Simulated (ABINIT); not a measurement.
Set up this calculation in ABINIT 10.8.3 (patched build), as the native input.

```yaml
Task: single point
Functional: PBE
Potentials_or_basis: JTH PAW PBE v2.0
Cutoff: 707 eV
k_mesh: 7 × 7 × 7
Occupations: fermi-dirac, width 0.05 eV
Spin: collinear spin, ferromagnetic start
Starting_moments: "[0.0, 5.0, 0.0, 0.0, 0.0] μB"
Fine-grid_cutoff: 1306.15 eV
```

BaFeO3:

```
CELL_PARAMETERS angstrom
4.02000 0.00000 0.00000
0.00000 4.02000 0.00000
0.00000 0.00000 4.02000
ATOMIC_POSITIONS crystal
Ba 0.00000 0.00000 0.00000
Fe 0.50000 0.50000 0.50000
O 0.50000 0.00000 0.50000
O 0.00000 0.50000 0.50000
O 0.50000 0.50000 0.00000
```

The input as run:

run.abi

```
# Pseudopotentials
pp_dirpath "./"
pseudos "Ba.GGA_PBE-JTH.xml, Fe.GGA_PBE-JTH.xml, O.GGA_PBE-JTH.xml"

# Structure
acell 3*1.0 Angstrom
rprim
     4.0200000000     0.0000000000     0.0000000000
     0.0000000000     4.0200000000     0.0000000000
     0.0000000000     0.0000000000     4.0200000000
ntypat 3
znucl 56 26 8
natom 5
typat 1 2 3 3 3
xcart
     0.0000000000     0.0000000000     0.0000000000
     2.0100000000     2.0100000000     2.0100000000
     2.0100000000     0.0000000000     2.0100000000
     0.0000000000     2.0100000000     2.0100000000
     2.0100000000     2.0100000000     0.0000000000 Angstrom

# Plane-wave basis
ecut 26.0
pawecutdg 48.0
pawxcdev 0

# k points
kptopt 1
ngkpt 7 7 7
nshiftk 1
shiftk 0.0 0.0 0.0

# Exchange and correlation
ixc 11

# Bands and occupations
nband 28
occopt 3
tsmear 0.05 eV

# Spin
nsppol 2
spinat
     0.0000000000     0.0000000000     0.0000000000
     0.0000000000     0.0000000000     5.0000000000
     0.0000000000     0.0000000000     0.0000000000
     0.0000000000     0.0000000000     0.0000000000
     0.0000000000     0.0000000000     0.0000000000

# SCF cycle
nstep 100
tolvrs 1.0e-9

# Output
iomode 3
prtwf 0
prtden 0
prteig 0
prtebands 0
enunit 2
```

Potentials or basis: JTH PAW PBE v2.0.

Launch:

```console
$ abinit run.abi > log 2>&1
```

It gave:

| Property | Result |
| --- | --- |
| Pressure | -5.3 GPa |
| Band gap on the k mesh | none (metal or under the smearing width) |
| Net moment | 3.86 μB per cell |
| Site moments | Ba +0.01; Fe +3.18; O +0.16 μB |
| Valence electrons inside the program's atomic spheres | Ba 6.54; Fe 14.09; O 4.47 |

Caveat: this set's barium file shifts pressures by 1.5 GPa and gaps by 0.1 eV against other sets; a cell with one magnetic atom can't hold antiferromagnetic order, which such compounds often take; semilocal functionals often make such compounds metallic where correlation or magnetic order opens a gap, which also shifts bond lengths.

Wall time 3.3 min on 1 thread of Arm Neoverse V2 (shared host), peak memory 0.22 GiB.
